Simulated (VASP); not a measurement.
# DyTe (Fm-3m) in VASP: further runs, part 2 of 2

VASP 6.6.1.

## Step 3: Single point, PBE, collinear spin, ferromagnetic start

INCAR

```
PREC = Accurate ; ENCUT = 400
EDIFF = 1E-6 ; ISMEAR = 0
SIGMA = 0.05 ; LREAL = False
LASPH = True ; NELM = 100
ALGO = Normal ; ISIF = 2
LWAVE = False ; LCHARG = False
ISPIN = 2 ; MAGMOM = 5 0
LORBIT = 11 ; LMAXMIX = 6
GGA = PE ; NBANDS = 24
ADDGRID = False
```

KPOINTS

```
Automatic mesh
0
Gamma
  8 8 8
```

POSCAR

```
DyTe
1.0
    0.0000000000      3.0460000000      3.0460000000
    3.0460000000      0.0000000000      3.0460000000
    3.0460000000      3.0460000000      0.0000000000
Dy Te
1 1
Direct
    0.0000000000      0.0000000000      0.0000000000
    0.5000000000      0.5000000000      0.5000000000
```

Potentials or basis: VASP PAW PBE potentials, release 64 (Dy, Te).

Command:

```
> cat potpaw_PBE.64/Dy/POTCAR potpaw_PBE.64/Te/POTCAR > POTCAR
> mpirun -np 1 vasp_std > vasp.out
```

OUTCAR:

```text
PREC = Accurate
   ENCUT = 400
   EDIFF = 1E-6
   ISMEAR = 0
   LREAL = False
   LASPH = True
   NELM = 100
   ISIF = 2
   ISPIN = 2
   LORBIT = 11
   GGA = PE

 Found     29 irreducible k-points:

 Following reciprocal coordinates:
            Coordinates               Weight
  0.000000  0.000000  0.000000      1.000000
  0.125000  0.000000  0.000000      8.000000
  0.250000  0.000000  0.000000      8.000000
  0.375000  0.000000  0.000000      8.000000
  0.500000  0.000000  0.000000      4.000000
  0.125000  0.125000  0.000000      6.000000
   k-points           NKPTS =     29   k-points in BZ     NKDIM =     29   number of bands    NBANDS=     24
   number of dos      NEDOS =    301   number of ions     NIONS =      2
   total plane-waves  NPLWV =  21952
   dimension x,y,z NGX =    28 NGY =   28 NGZ =   28
   dimension x,y,z NGXF=    56 NGYF=   56 NGZF=   56
   ions per type =               1   1
   NGX,Y,Z   is equivalent  to a cutoff of  10.81, 10.81, 10.81 a.u.
   NGXF,Y,Z  is equivalent  to a cutoff of  21.61, 21.61, 21.61 a.u.
 SYSTEM =  unknown system
   PREC   = accura    normal or accurate (medium, high low for compatibility)
   ISTART =      0    job   : 0-new  1-cont  2-samecut
   ICHARG =      2    charge: 1-file 2-atom 10-const
   ISPIN  =      2    spin polarized calculation?
   LNONCOLLINEAR =      F non collinear calculations
   LSORBIT =      F    spin-orbit coupling
   LASPH  =      T    aspherical Exc in radial PAW
   ENCUT  =  400.0 eV  29.40 Ry    5.42 a.u.   7.02  7.02  7.02*2*pi/ulx,y,z
   NELM   =    100;   NELMIN=  2; NELMDL= -5     # of ELM steps
   EDIFF  = 0.1E-05   stopping-criterion for ELM
   LREAL  =      F    real-space projection
   EDIFFG = 0.1E-04   stopping-criterion for IOM
   NSW    =      0    number of steps for IOM
   IBRION =     -1    ionic relax: 0-MD 1-quasi-New 2-CG
   NFREE  =      0    steps in history (QN), initial steepest desc. (CG)
   ISIF   =      2    stress and relaxation
   ISYM   =      2    0-nonsym 1-usesym 2-fastsym
   POTIM  = 0.5000    time-step for ionic-motion
   TEBEG  =    0.0;   TEEND  =   0.0 temperature during run
   PSTRESS=    0.0 pullay stress
   NELECT =      26.0000    total number of electrons
   NUPDOWN=      -1.0000    fix difference up-down
   EMIN   =  10.00;   EMAX   =-10.00  energy-range for DOS
   EFERMI =   0.00;   METHOD = LEGACY
[... 31 lines left out ...]

  energy without entropy =      -13.99834706  energy(sigma->0) =      -14.00421089

 E-fermi :   6.4248     XC(G=0): -10.1874

 val. band max:        6.4226161484   @ k =   0.5000   0.3750   0.0000
 cond. band min:       6.4343180131   @ k =   0.1250   0.1250   0.0000
 fundamental gap:      0.0117018647
 Fermi energy:         6.4247771097

 spin component 1

 k-point     1 :       0.0000    0.0000    0.0000
  band No.  band energies     occupation
      1     -40.7245      1.00000
      2     -16.6930      1.00000
      3     -16.6930      1.00000
      4     -16.6930      1.00000
      5      -6.5829      1.00000
      6       2.9060      1.00000
[... 151 lines left out ...]
     23      15.7666      0.00000
     24      16.1328      0.00000

 [... further k-points ...]

 spin component 2

 k-point     1 :       0.0000    0.0000    0.0000
  band No.  band energies     occupation
      1     -38.7490      1.00000
      2     -15.2986      1.00000
      3     -15.2986      1.00000
      4     -15.2986      1.00000
      5      -6.5715      1.00000
      6       4.3373      1.00000
[... 151 lines left out ...]
     23      16.1608      0.00000
     24      16.4698      0.00000

 [... further k-points ...]

------------------------ aborting loop because EDIFF is reached ----------------------------------------

  FORCE on cell =-STRESS in cart. coord.  units (eV):
  Direction    XX          YY          ZZ          XY          YZ          ZX
  --------------------------------------------------------------------------------------
  -------------------------------------------------------------------------------------
  Total        1.9221110      1.9221110      1.9221110      0.0000000      0.0000000      0.0000000
  in kB       54.4840454     54.4840454     54.4840454      0.0000000      0.0000000      0.0000000
  external PRESSURE =      54.4840454 kB  Pullay stress =       0.0000000 kB

 VOLUME and BASIS-vectors are now :
 -----------------------------------------------------------------------------
  energy-cutoff  :      400.00
  volume of cell :       56.52
      direct lattice vectors                 reciprocal lattice vectors
     0.000000000  3.046000000  3.046000000    -0.164149705  0.164149705  0.164149705
     3.046000000  0.000000000  3.046000000     0.164149705 -0.164149705  0.164149705
     3.046000000  3.046000000  0.000000000     0.164149705  0.164149705 -0.164149705

 POSITION                                       TOTAL-FORCE (eV/Angst)
 -----------------------------------------------------------------------------------
      0.00000      0.00000      0.00000        -0.000000      0.000000     -0.000000
      3.04600      3.04600      3.04600         0.000000     -0.000000      0.000000
 -----------------------------------------------------------------------------------
    total drift:                               -0.000000      0.000000      0.000000

  FREE ENERGIE OF THE ION-ELECTRON SYSTEM (eV)
  ---------------------------------------------------
  free  energy   TOTEN  =       -14.0100747332 eV

  energy  without entropy=      -13.9983470563  energy(sigma->0) =      -14.00421089

 total charge

# of ion       s       p       d       f       tot
--------------------------------------------------
    1        2.069   5.861   0.481   9.449  17.860
    2        1.337   2.183   0.035   0.000   3.555
--------------------------------------------------
tot          3.406   8.044   0.516   9.449  21.415

 magnetization (x)

# of ion       s       p       d       f       tot
--------------------------------------------------
    1        0.002  -0.059   0.019   4.382   4.343
    2       -0.002  -0.013  -0.002   0.000  -0.017
--------------------------------------------------
tot         -0.001  -0.072   0.016   4.382   4.326
```

Wall time 1.7 min (1 thread of Intel Xeon Platinum 8559C (Emerald Rapids), shared host); peak memory 0.2 GiB.

The run converged, but some of its settings lie outside the range that counts as converged, so its numbers aren't taken as properties of the crystal.

What came out:

```
Free energy                                           : -14.0101 eV
Pressure                                              : 5.4 GPa
Band gap on the k mesh                                : none (metal or under the smearing width)
Net moment                                            : 4.40 μB per cell
Site moments                                          : Dy +4.34; Te -0.02 μB
Valence electrons inside the program's atomic spheres : Dy 17.86; Te 3.56
```

Caveat: the cutoff is under 1.25 times the usual one of these potentials, so pressure, stress and relaxed cells hold a basis-set (Pulay) error; the magnetic or orbital state may not be the lowest; spin-orbit coupling is left out, which moves the levels of the heavy elements; without U or exact exchange the f levels are misplaced, which can close gaps and shift moments and volumes.

## Step 4: Single point, PBE, collinear spin, ferromagnetic start

INCAR, as its differences from that of step 3:

```diff
@@ -1,2 +1,2 @@
-PREC = Accurate ; ENCUT = 400
+PREC = Accurate ; ENCUT = 340
 EDIFF = 1E-6 ; ISMEAR = 0
```

KPOINTS

```
Automatic mesh
0
Gamma
  9 9 9
```

POSCAR is that of step 3.

Potentials or basis: VASP PAW PBE potentials, release 64 (Dy, Te).

Command:

```
> cat potpaw_PBE.64/Dy/POTCAR potpaw_PBE.64/Te/POTCAR > POTCAR
> mpirun -np 1 vasp_std > vasp.out
```

OUTCAR:

```text
PREC = Accurate
   ENCUT = 340
   EDIFF = 1E-6
   ISMEAR = 0
   LREAL = False
   LASPH = True
   NELM = 100
   ISIF = 2
   ISPIN = 2
   LORBIT = 11
   GGA = PE

 Found     35 irreducible k-points:

 Following reciprocal coordinates:
            Coordinates               Weight
  0.000000  0.000000  0.000000      1.000000
  0.111111  0.000000  0.000000      8.000000
  0.222222  0.000000  0.000000      8.000000
  0.333333  0.000000  0.000000      8.000000
[... 417 lines left out ...]
  external PRESSURE =      57.1762327 kB  Pullay stress =       0.0000000 kB

 VOLUME and BASIS-vectors are now :
 -----------------------------------------------------------------------------
  energy-cutoff  :      340.00
  volume of cell :       56.52
      direct lattice vectors                 reciprocal lattice vectors
     0.000000000  3.046000000  3.046000000    -0.164149705  0.164149705  0.164149705
     3.046000000  0.000000000  3.046000000     0.164149705 -0.164149705  0.164149705
     3.046000000  3.046000000  0.000000000     0.164149705  0.164149705 -0.164149705

 POSITION                                       TOTAL-FORCE (eV/Angst)
 -----------------------------------------------------------------------------------
      0.00000      0.00000      0.00000         0.000000      0.000000     -0.000000
      3.04600      3.04600      3.04600        -0.000000     -0.000000      0.000000
 -----------------------------------------------------------------------------------
    total drift:                               -0.000000      0.000000      0.000000

  FREE ENERGIE OF THE ION-ELECTRON SYSTEM (eV)
  ---------------------------------------------------
  free  energy   TOTEN  =       -13.9998251082 eV

  energy  without entropy=      -13.9879579554  energy(sigma->0) =      -13.99389153

 total charge

# of ion       s       p       d       f       tot
--------------------------------------------------
    1        2.069   5.846   0.477   9.453  17.845
    2        1.337   2.183   0.035   0.000   3.555
--------------------------------------------------
tot          3.406   8.029   0.512   9.453  21.401

 magnetization (x)

# of ion       s       p       d       f       tot
--------------------------------------------------
    1        0.002  -0.058   0.021   4.384   4.350
    2       -0.002  -0.014  -0.002   0.000  -0.018
--------------------------------------------------
tot         -0.000  -0.071   0.020   4.384   4.332
```

OSZICAR:

```text
N       E                     dE             d eps       ncg     rms          rms(c)
DAV:   1     0.116100580828E+03    0.11610E+03   -0.72478E+03  4664   0.273E+03
DAV:   2     0.257476257588E+01   -0.11353E+03   -0.10455E+03  4480   0.321E+02
DAV:   3    -0.984063819823E+01   -0.12415E+02   -0.12196E+02  4208   0.696E+01
DAV:   4    -0.124270535944E+02   -0.25864E+01   -0.25630E+01  6200   0.222E+01
[... 12 lines left out ...]
DAV:  17    -0.139998270703E+02   -0.27068E-04   -0.92730E-05  6152   0.144E-01    0.588E-02
DAV:  18    -0.139998251369E+02    0.19334E-05   -0.16524E-05  5216   0.403E-02    0.385E-02
DAV:  19    -0.139998268199E+02   -0.16830E-05   -0.32147E-06  3904   0.410E-02    0.253E-02
DAV:  20    -0.139998247010E+02    0.21189E-05   -0.93663E-06  3928   0.445E-02    0.278E-02
DAV:  21    -0.139998251082E+02   -0.40727E-06   -0.11956E-06  2728   0.763E-03
   1 F= -.13999825E+02 E0= -.13993892E+02  d E =-.118672E-01  mag=     4.4083
```

stdout:

```text
POSCAR found type information on POSCAR DyTe
 POSCAR found :  2 types and       2 ions
 scaLAPACK will be used
 LDA part: xc-table for (Slater+PW92), standard interpolation
 POSCAR, INCAR and KPOINTS ok, starting setup
 FFT: planning ... GRIDC
 FFT: planning ... GRID_SOFT
 FFT: planning ... GRID
 WAVECAR not read
 entering main loop
```

It took 89 s on 1 thread of Intel Xeon Platinum 8559C (Emerald Rapids), shared host; peak memory 0.2 GiB.

These settings aren't checked as converged: the numbers below hold their error.

Results:

```yaml
Free_energy: -13.9998 eV
Band_gap_on_the_k_mesh: none (metal or under the smearing width)
Net_moment: 4.41 μB per cell
Site_moments: Dy +4.35; Te -0.02 μB
Valence_electrons_inside_the_program's_atomic_spheres: Dy 17.84; Te 3.56
```

Caveat: the cutoff is under 1.25 times the usual one of these potentials, so pressure, stress and relaxed cells hold a basis-set (Pulay) error; the magnetic or orbital state may not be the lowest; spin-orbit coupling is left out, which moves the levels of the heavy elements; without U or exact exchange the f levels are misplaced, which can close gaps and shift moments and volumes.
